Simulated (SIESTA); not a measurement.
Runs of SIESTA 5.4.2 on YN. The structure is cubic, space group Fm-3m (No. 225). The conventional cell has a = 4.877 Å, b = 4.877 Å, c = 4.877 Å, α = 90.00°, β = 90.00°, γ = 90.00°. Around Y (site symmetry m-3m) lie 6 N at 2.44 Å. N (site symmetry m-3m) is surrounded by 6 Y at 2.44 Å. 

```tsv
task	level	potentials or basis	cell	k mesh	broadening (eV)	window from (eV)	window to (eV)	energy points	k mesh for the DOS	grid cutoff	energy shift	gap on the mesh (eV)	pressure (GPa)	largest force (eV/Å)
density of states	vdW-DF-cx	PseudoDojo 0.5 standard (PBE files), TZP (energy shift 0.002 Ry; radii capped at 9.5 bohr)	as given	9 × 9 × 9	0.05 eV	-10 eV	15 eV	301	14 × 14 × 14	800 Ry	0.002 Ry	(a)	-1.0	-
single point	PBE	PseudoDojo 0.4 standard (PBE files), DZP (energy shift 0.002 Ry; radii capped at 9.5 bohr)	as given	9 × 9 × 9	-	-	-	-	-	800 Ry	0.002 Ry	(b)	4.7	-
single point	PBE	PseudoDojo 0.4 standard (PBE files), DZP (energy shift 0.002 Ry; radii capped at 9.5 bohr)	atoms moved at random, drawn with an rms of 0.05 Å	9 × 9 × 9	-	-	-	-	-	800 Ry	0.002 Ry	0.22	4.9	0.22
single point	WC	SG15 1.2 NC or PseudoDojo by element (PBE files), SZP (energy shift 0.005 Ry)	atoms moved at random, drawn with an rms of 0.1 Å	9 × 9 × 9	-	-	-	-	-	800 Ry	0.005 Ry	0.42	1.6	0.62
band structure	B86bPBE	PseudoDojo 0.4 standard (PBE files), SZP (energy shift 0.01 Ry)	atoms moved at random, drawn with an rms of 0.15 Å	9 × 9 × 9	-	-	-	-	-	800 Ry	0.01 Ry	none	4.3	0.13
relaxation of cell and atoms	vdW-DF	SPMS 1.0 NC or PseudoDojo by element (PBE files), TZ (energy shift 0.002 Ry)	relaxed	7 × 7 × 7	-	-	-	-	-	1200 Ry	0.002 Ry	0.39	0.0	-
```

Alike in all rows: no spin polarisation; smearing fermi-dirac 0.05 eV.

Estimate the missing entries.

(a) 0.09; (b) 0.11.

Caveats: the basis of atomic orbitals isn't converged, which shifts pressures, moduli and gaps; an odd mesh through Γ misses points on the zone boundary, where band edges often lie (some runs); semicore shells carry a single zeta, which can move pressures by several GPa and volumes by a few percent (some runs); the potentials were made for another functional, which shifts forces and pressure (some runs); the basis has no polarisation orbitals (some runs).

A k mesh can miss the band edges, and the runs leave out spin-orbit coupling on Y.

A gap of «none» marks a metal or a gap under the smearing width.

Time and hardware: 6 timed runs behind this (inputs of 2 atoms) took 19 s to 6.4 min of wall time each (median 82 s), on one thread of various Arm Neoverse and Intel Xeon processors. Of these: B86bPBE band structure, 19 s; WC single point, 30 s; PBE single point (2 runs), 81 to 83 s each; vdW-DF cell relaxation, 6.4 min. Launch command of the longest: `siesta < YN.fdf > YN.out 2>&1`. This isn't a like-for-like benchmark. The hosts were shared with other jobs.
